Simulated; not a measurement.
# LuNi2Ge2 (I4/mmm): reference runs

Reference runs on LuNi2Ge2: the cell as given and a disturbed copy.

Everything below comes from runs of the program. Logs are shortened: lines on timing, memory, paths and dates and some standing lists are left out, and cuts for length are marked.

### Step 1. Starting point

The structure is tetragonal, space group I4/mmm (No. 139). The conventional cell has a = 3.986 Å, b = 3.986 Å, c = 9.671 Å, α = 90.00°, β = 90.00°, γ = 90.00°. Lu (site symmetry 4/mmm) is surrounded by 8 Ge at 3.07 Å and 8 Ni at 3.13 Å. Ge (site symmetry 4mm) is surrounded by 4 Ni at 2.32 Å and 1 Ge at 2.46 Å. Around Ni (site symmetry -4m2) lie 4 Ge at 2.32 Å.

The cell comes from a database or a generator and needn't be the stable form of this composition.

### Step 2. Single point, PBE, collinear spin, ferromagnetic start

Input file input.yaml:

```yaml
crystal:
  lattice:
    - [-1.9929270054, 1.9929270054, 4.8354925014]
    - [1.9929270054, -1.9929270054, 4.8354925014]
    - [1.9929270054, 1.9929270054, -4.8354925014]
  atoms:
    - { symbol: Lu, position: [0.0, 0.0, 0.0] }
    - { symbol: Ge, position: [0.37290713, 0.37290713, 0.0] }
    - { symbol: Ge, position: [0.62709287, 0.62709287, 0.0] }
    - { symbol: Ni, position: [0.75, 0.25, 0.5], spin: 1.0 }
    - { symbol: Ni, position: [0.25, 0.75, 0.5], spin: 1.0 }
hamiltonian:
  xc: pbe
  pseudopotentials: { kind: paw }
magnetization:
  spin_polarized: true
kpoints:
  mp_grid: { grid: [9, 9, 9] }
scf:
  occupations: { method: fermi_dirac, width: 0.05 }
output:
  forces: true
  stress: true
  eigenvalues: true
  write_density: true
  write_potential: true
  elf: true
  volumetric_format: npy
```

Potentials or basis: built-in PAW.

On the command line:

```console
$ dft run input.yaml --threads 2 --pin off --max-ram 5120MiB --backend cpu --events-out ev --progress --plain --runs-dir out
```

What it wrote:

```text
Warning: RAYON_NUM_THREADS=2 ignored (pool sized by the plan → 2); use --threads N
Engine: dft, x86_64-unknown-linux-gnu
Pseudopotentials: kind: paw
Pseudopotential: Lu, paw, valence charge 25, recommended cutoff 420 eV (normal), Lu.paw
Pseudopotential: Ge, paw, valence charge 14, recommended cutoff 420 eV (normal), Ge.paw
Pseudopotential: Ni, paw, valence charge 18, recommended cutoff 420 eV (normal), Ni.paw
Functional definition: PBE
  parameter kappa = 0.804
  parameter beta = 0.06672455060314922
  exchange = pbe_x(kappa = kappa, mu = beta*pi^2/3)
  correlation = pbe_c(beta = beta)
Crystal: 5 atoms, lattice volume = 76.822 Å³
Basis set: ecut = 420 eV, 1493 PW (Γ), exchange–correlation on 80×80×80 points (8 copies of the dense FFT grid, shifted against one another)
Bands: 55, of which v1, the nominal top of the filled ones, is band 45 counted from 1 (44 counted from 0)
Symmetry: 16 space group operations
Space group: I4/mmm (ITA 139), of the structure as read, at distance tolerance 4.3e-5 Å
Magnetic group: BNS 139.531 (UNI 1191), of the structure as read, at distance tolerance 4.3e-5 Å
k-points: 75 of 729
Non-local potential: Lu, projectors of the file, l = 0: 3, l = 1: 2, l = 2: 2, l = 3: 3
Non-local potential: Ge, projectors of the file, l = 0: 2, l = 1: 2, l = 2: 3, l = 3: 1
Non-local potential: Ni, projectors of the file, l = 0: 3, l = 1: 2, l = 2: 3, l = 3: 1
PAW form: soft (Blöchl's): semilocal exchange-correlation on the pseudo side does not see the compensation charge
PAW one-centre angular grid: Lu, 590 points (default); XC on 64 Gauss nodes
PAW one-centre angular grid: Ge, 590 points (default); XC on 64 Gauss nodes
PAW one-centre angular grid: Ni, 590 points (default); XC on 64 Gauss nodes
Initial density: superposition of atomic densities (chi_scale 0.1, normalization cell, long waves kept (reshape's long-wave potential 0.00 eV rms))
Starting moments: Σ|m| = 2 μB on 2 of 5 sites
Initial wavefunctions: pseudopotential atomic-orbital guess
Functional: x = pbe(κ = 0.804, μ = 0.2195149727645171), c = pbe(β = 0.06672455060314922)
SCF iter   1: F=—  HF=-35005.076866 eV  |F-HF|=—  |Δ(HF+E_count)|=         —  Δρ=8.33e-2 (↑8.33e-2 ↓4.81e-2)  dr2=1.03e1  dr2_m=3.84e-1  M=1.297 μB ∫|m|=1.405 μB  β_m=0.30  ethr=3.10e-3  ⟨swp⟩=5.4  Hψ=34081  notcnv=0  defer=7
Mixer restart at iter 1: flushing history
preconditioner: auto → Kerker (q_TF=auto, 2.796 Å⁻¹)  [metal: Δε(μ)=0.007 eV  Ē_g=15.581 eV  σ=0.050 eV  W_gap=0.03  n_scr=32 (ndim 8)  ℏωp=35.7 eV  f_vac=0.000  D(μ)=3.01/eV (n_scr^D=32)]
spin=Collinear: Kerker preconditioning applied to the charge; magnetization (m = ρ↑ − ρ↓) channel mixes plain (no charge-response kernel on spin).
SCF iter   2: F=—  HF=-35001.820261 eV  |F-HF|=—  |Δ(HF+E_count)|=    3.26e0  Δρ=5.72e-2 (↑2.84e-2 ↓5.72e-2)  dr2=9.65e-1  dr2_m=1.10e0  M=0.703 μB ∫|m|=0.770 μB  β_m=0.30  ethr=3.10e-3  ⟨swp⟩=3.6  Hψ=18743  notcnv=0  defer=317
SCF iter   3: F=—  HF=-35002.797476 eV  |F-HF|=—  |Δ(HF+E_count)|=   9.77e-1  Δρ=4.62e-2 (↑2.96e-2 ↓4.62e-2)  dr2=5.12e-1  dr2_m=9.19e-1  M=0.550 μB ∫|m|=0.612 μB  β_m=0.14  ethr=1.08e-3  ⟨swp⟩=3.0  Hψ=17017  notcnv=0  defer=322
SCF iter   4: F=—  HF=-35003.508768 eV  |F-HF|=—  |Δ(HF+E_count)|=   7.11e-1  Δρ=4.30e-2 (↑2.63e-2 ↓4.30e-2)  dr2=4.45e-1  dr2_m=7.80e-1  M=0.372 μB ∫|m|=0.429 μB  β_m=0.12  ethr=5.75e-4  ⟨swp⟩=2.6  Hψ=13297  notcnv=0  defer=322
SCF iter   5: F=—  HF=-35004.324381 eV  |F-HF|=—  |Δ(HF+E_count)|=   8.16e-1  Δρ=2.99e-2 (↑2.99e-2 ↓2.07e-2)  dr2=1.99e-1  dr2_m=4.09e-1  M=0.238 μB ∫|m|=0.283 μB  β_m=0.49  ethr=5.00e-4  ⟨swp⟩=3.1  Hψ=16000  notcnv=0  defer=326
SCF iter   6: F=—  HF=-35004.864921 eV  |F-HF|=—  |Δ(HF+E_count)|=   5.41e-1  Δρ=2.89e-2 (↑9.70e-3 ↓2.89e-2)  dr2=1.67e-1  dr2_m=2.55e-1  M=-0.130 μB ∫|m|=0.167 μB  β_m=0.44  ethr=2.23e-4  ⟨swp⟩=4.2  Hψ=20074  notcnv=0  defer=344
SCF iter   7: F=—  HF=-35004.931052 eV  |F-HF|=—  |Δ(HF+E_count)|=   6.61e-2  Δρ=7.88e-3 (↑5.13e-3 ↓7.88e-3)  dr2=9.23e-3  dr2_m=2.79e-2  M=-0.051 μB ∫|m|=0.063 μB  β_m=0.72  ethr=1.88e-4  ⟨swp⟩=3.1  Hψ=16161  notcnv=0  defer=347
SCF iter   8: F=—  HF=-35004.933265 eV  |F-HF|=—  |Δ(HF+E_count)|=   2.21e-3  Δρ=3.86e-3 (↑2.93e-3 ↓3.86e-3)  dr2=3.75e-2  dr2_m=1.93e-4  M=0.002 μB ∫|m|=0.004 μB  β_m=0.61  ethr=1.04e-5  ⟨swp⟩=2.8  Hψ=19723  notcnv=0  defer=346
SCF iter   9: F=—  HF=-35004.929135 eV  |F-HF|=—  |Δ(HF+E_count)|=   4.13e-3  Δρ=2.87e-3 (↑1.27e-3 ↓2.87e-3)  dr2=3.24e-3  dr2_m=2.91e-3  M=0.013 μB ∫|m|=0.017 μB  β_m=0.58  ethr=1.04e-5  ⟨swp⟩=2.0  Hψ=15150  notcnv=0  defer=346
SCF iter  10: F=—  HF=-35004.929128 eV  |F-HF|=—  |Δ(HF+E_count)|=   7.60e-6  Δρ=7.87e-4 (↑7.87e-4 ↓5.04e-4)  dr2=1.90e-4  dr2_m=2.55e-4  M=0.004 μB ∫|m|=0.005 μB  β_m=0.79  ethr=3.64e-6  ⟨swp⟩=2.0  Hψ=12906  notcnv=0  defer=342
SCF iter  11: F=—  HF=-35004.929083 eV  |F-HF|=—  |Δ(HF+E_count)|=   4.45e-5  Δρ=1.84e-4 (↑6.85e-5 ↓1.84e-4)  dr2=2.77e-5  dr2_m=7.08e-6  M=-0.001 μB ∫|m|=0.001 μB  β_m=0.77  ethr=2.14e-7  ⟨swp⟩=2.0  Hψ=14648  notcnv=0  defer=342
SCF iter  12: F=—  HF=-35004.929083 eV  |F-HF|=—  |Δ(HF+E_count)|=   1.18e-7  Δρ=3.48e-5 (↑3.48e-5 ↓3.47e-5)  dr2=2.31e-6  dr2_m=8.92e-9  M=-0.000 μB ∫|m|=0.000 μB  β_m=0.77  ethr=3.11e-8  ⟨swp⟩=2.1  Hψ=14687  notcnv=0  defer=342
SCF iter  13: F=—  HF=-35004.929084 eV  |F-HF|=—  |Δ(HF+E_count)|=   5.15e-7  Δρ=4.86e-5 (↑4.56e-5 ↓4.86e-5)  dr2=4.44e-6  dr2_m=5.05e-9  M=-0.000 μB ∫|m|=0.000 μB  β_m=0.77  ethr=2.59e-9  ⟨swp⟩=2.8  Hψ=15851  notcnv=0  defer=342
SCF iter  14: F=—  HF=-35004.929083 eV  |F-HF|=—  |Δ(HF+E_count)|=   5.63e-7  Δρ=2.45e-5 (↑2.45e-5 ↓2.21e-5)  dr2=1.36e-6  dr2_m=2.08e-9  M=0.000 μB ∫|m|=0.000 μB  β_m=0.64  ethr=2.59e-9  ⟨swp⟩=2.0  Hψ=14543  notcnv=0  defer=342
SCF iter  15: F=—  HF=-35004.929083 eV  |F-HF|=—  |Δ(HF+E_count)|=   7.67e-8  Δρ=7.46e-6 (↑7.46e-6 ↓6.50e-6)  dr2=1.26e-7  dr2_m=3.09e-10  M=0.000 μB ∫|m|=0.000 μB  β_m=0.82  ethr=1.52e-9  ⟨swp⟩=2.0  Hψ=10306  notcnv=0  defer=342
SCF iter  16: F=—  HF=-35004.929083 eV  |F-HF|=—  |Δ(HF+E_count)|=   7.51e-9  Δρ=1.40e-6 (↑1.40e-6 ↓1.04e-6)  dr2=3.80e-9  dr2_m=5.72e-11  M=0.000 μB ∫|m|=0.000 μB  β_m=0.83  ethr=1.42e-10  ⟨swp⟩=2.0  Hψ=14365  notcnv=0  defer=342
SCF iter  17: F=-35004.929083 eV  HF=-35004.929083 eV  |F-HF|=4.55e-9  |Δ(HF+E_count)|=   1.50e-9  Δρ=1.18e-6 (↑1.12e-6 ↓1.18e-6)  dr2=4.97e-9  dr2_m=2.05e-12  M=0.000 μB ∫|m|=0.000 μB  ethr=4.27e-12  ⟨swp⟩=14.6  Hψ=71490  notcnv=0
SCF 1 converged in 17 iterations: F = -35004.929083 eV  dr2 = 4.97e-9
WARN: the starting moments were not kept: the SCF closed with an absolute magnetisation of 1.4e-6 μB, where they sum to 2 μB in size (2 sites). That is at most 0.1 of that sum. Measured as dr2_m measures the in/out step, that magnetisation stands 6.0e-13 eV from none, at or under the dr2_threshold of 1.0e-7 eV: it is no larger than a step whose dr2_m would equal this threshold. The system may hold no moment; this SCF shows only that its start led to no more than that. To try another start: raise the starting moments (crystal.atoms[].spin, magnetization.per_species, magnetization.initial_magnetization, or on a non-collinear deck that types none of these the spinor_matrix: blocks that start its atoms; where the total moment is fixed, keep their sum and leave initial_magnetization as it is; typed ones take the place of any that the run laid by itself, positive ones on a crystal's lanthanoids without a Hubbard term where scf.initial_density.shell_occupations: [] is typed) or, if the notice of its spin-set hold's release reads "site moments contracting" or "site moments show no strong build", lengthen the hold (scf.mixing.spin_hold: { on: { confirm: 4 } }). Each may lead to a state that holds a moment. A second SCF, from the converged charge density, with the starting moments and any scf.initial_density.shell_occupations laid on it anew, would have followed, and was not run: the deck does not ask for one (magnetization.retry_lost_moments is false, the default). To let it run, set magnetization.retry_lost_moments: true and run the deck again, where that key's refused combinations let it; where memory then withholds it, that run's warning says so.
SCF converged after 17 iterations
Magnetization: 0.0000 μB (44.5000 up, 44.5000 down)
Absolute magnetization: 0.0000 μB (∫|ρ↑−ρ↓|, with the PAW one-centre terms)
Spin contamination: 0.0000 ħ² per cell (⟨S²⟩ above its minimum at these occupations)
Per-site moments (μB) at R_I (Å): [(1.4792669610226214e-7, 1.2683442953055946), (-9.763742471694587e-9, 0.9571961381960158), (-9.763742402566908e-9, 0.9571961381960158), (2.0675685811495044e-7, 0.9571961381960158), (2.067568577142462e-7, 0.9571961381960158)]
Free energy (F): -35004.929083 eV
Harris-Foulkes:  -35004.929083 eV  (|F-HF|=4.55e-9)
Internal energy: -35004.903880 eV  (E = F + TS)
E sigma→0 (E₀):  -35004.916482 eV
Entropy (-TS):   -0.025203 eV (-5.041 meV/atom)
Fermi energy:    16.055633 eV
--- Per-component energies (eV) ---
  E_band       = -680.573369
  E_kinetic    = 1216.355503
  E_local      = -17986.627518  (includes V_loc(G=0)·N_el)
  E_nonlocal   = 2690.611879
  E_hartree    = 7673.722231
  E_xc         = -543.234144
  E_vxc        = -612.190001  (∫ρ·V_xc dr)
  E_paw        = -14680.181048  (= ΣΔE_a)
  E_vpaw       = -1336.162692  (= ΣTr[D̂ρ^β])
  E_aug_tail   = 0.001662  (compensation charges beyond the density's cutoff)
  E_ewald      = -13375.552446
  E_smearing   = -0.025203  (= −TS)
  E_closure    = 0.000000  (closes the sum)
  Σ components = -35004.929083   (vs F -35004.929083, Δ=0.00e0)
--- Forces (eV/Å), atoms counted from 1 ---
  atom   1  Lu     0.00000000     0.00000000     0.00000000
  atom   2  Ge     0.00000000     0.00000000     0.16441727
  atom   3  Ge    -0.00000000     0.00000000    -0.16441727
  atom   4  Ni    -0.00000000    -0.00000000     0.00000000
  atom   5  Ni     0.00000000    -0.00000000     0.00000000
  max |Σ_I F_I| component: 5.55e-17 eV/Å
--- Stress (GPa, compression-positive) ---
        4.484524      -0.000000       0.000000
       -0.000000       4.484524      -0.000000
        0.000000       0.000000       4.366877
  P = ⅓ Tr σ = 4.4453 GPa (44.453 kbar)
--- Band table (eV; the first three rows and the last of 150) ---
  k-point 0 ↑: bands = ["-87.1522", "-87.1481", "-47.5804", "-47.5751", "-47.5731", "-47.5731", "-47.5460", "-47.5460", "-40.1525", "-10.8309", "-10.8309", "-10.8283", "-8.3435", "-8.2545", "-8.2545", "-8.1854", "-8.1778", "-8.1746", "-8.1746", "-8.1684", "-8.1466", "-8.1133", "4.0791", "8.4842", "10.2332", "11.0504", "11.0504", "11.0620", "11.0802", "11.0802", "11.0855", "11.1161", "12.6826", "12.6826", "13.1737", "13.2945", "13.8357", "13.8357", "14.3837", "14.5564", "14.7368", "14.7979", "14.7979", "15.2697", "15.7353", "17.9281", "17.9281", "19.1969", "19.2774", "20.1241", "20.4571", "20.8392", "21.9071", "21.9071", "25.7819"]
  k-point 1 ↑: bands = ["-87.1520", "-87.1484", "-47.5800", "-47.5754", "-47.5734", "-47.5696", "-47.5495", "-47.5458", "-40.1522", "-10.8397", "-10.8382", "-10.8263", "-8.3434", "-8.2582", "-8.2546", "-8.1843", "-8.1772", "-8.1746", "-8.1740", "-8.1661", "-8.1473", "-8.1133", "4.2954", "8.4394", "10.4068", "11.0483", "11.0563", "11.0617", "11.0790", "11.0805", "11.0902", "11.1104", "12.2950", "12.6816", "13.2611", "13.2929", "13.3041", "14.0283", "14.3292", "14.5479", "14.5598", "14.6454", "14.7448", "15.5165", "15.5177", "16.7424", "18.5301", "19.3384", "19.9330", "20.5581", "20.9380", "21.4617", "22.0509", "22.6080", "23.8227"]
  k-point 2 ↑: bands = ["-87.1514", "-87.1490", "-47.5792", "-47.5762", "-47.5743", "-47.5609", "-47.5584", "-47.5450", "-40.1514", "-10.8604", "-10.8567", "-10.8220", "-8.3431", "-8.2653", "-8.2547", "-8.1818", "-8.1780", "-8.1724", "-8.1722", "-8.1627", "-8.1482", "-8.1129", "4.8697", "8.3591", "10.5640", "11.0575", "11.0605", "11.0680", "11.0682", "11.0808", "11.1082", "11.1442", "11.8334", "12.2340", "12.6977", "13.3701", "13.3795", "14.2250", "14.2696", "14.4175", "14.4334", "14.4469", "14.5696", "15.2178", "15.6307", "16.0349", "19.5257", "19.7200", "19.7313", "20.6347", "21.0325", "21.6805", "22.1083", "23.6184", "24.2707"]
  k-point 74 ↓: bands = ["-87.1521", "-87.1483", "-47.5802", "-47.5753", "-47.5723", "-47.5722", "-47.5469", "-47.5468", "-40.1523", "-10.8393", "-10.8318", "-10.8302", "-8.3477", "-8.2641", "-8.2637", "-8.1900", "-8.1721", "-8.1667", "-8.1665", "-8.1584", "-8.1554", "-8.1110", "5.4978", "5.8567", "11.0392", "11.0535", "11.0591", "11.0743", "11.0752", "11.0765", "11.0822", "11.3249", "12.6863", "12.7614", "12.9403", "13.2392", "13.3729", "13.5045", "13.9299", "14.6878", "14.7190", "14.8488", "15.5121", "16.6598", "16.9884", "18.3880", "19.0117", "19.1287", "19.1505", "19.5585", "19.7422", "21.1492", "21.3276", "22.5691", "22.9100"]
```

Run time: 31 s. Hardware: 2 threads of INTEL XEON PLATINUM 8581C at 2.10GHz (Emerald Rapids), shared host; peak memory 0.83 GiB.

Results:

```
Free energy            : -35004.9291 eV
Pressure               : 4.4 GPa
Largest force          : 0.164 eV/Å
Band gap on the k mesh : none (metal or under the smearing width)
Net moment             : 0.00 μB per cell
Absolute moment        : 0.00 μB per cell
```

Forces in eV/Å, atoms in the order of the input:
```
Lu   0.000  0.000  0.000
Ge   0.000  0.000  0.164
Ge   0.000  0.000 -0.164
Ni   0.000  0.000  0.000
Ni   0.000  0.000  0.000
```

Caveat: spin-orbit coupling is left out, which moves the levels of the heavy elements; the starting moments weren't kept.

[end of part 1 of 2]
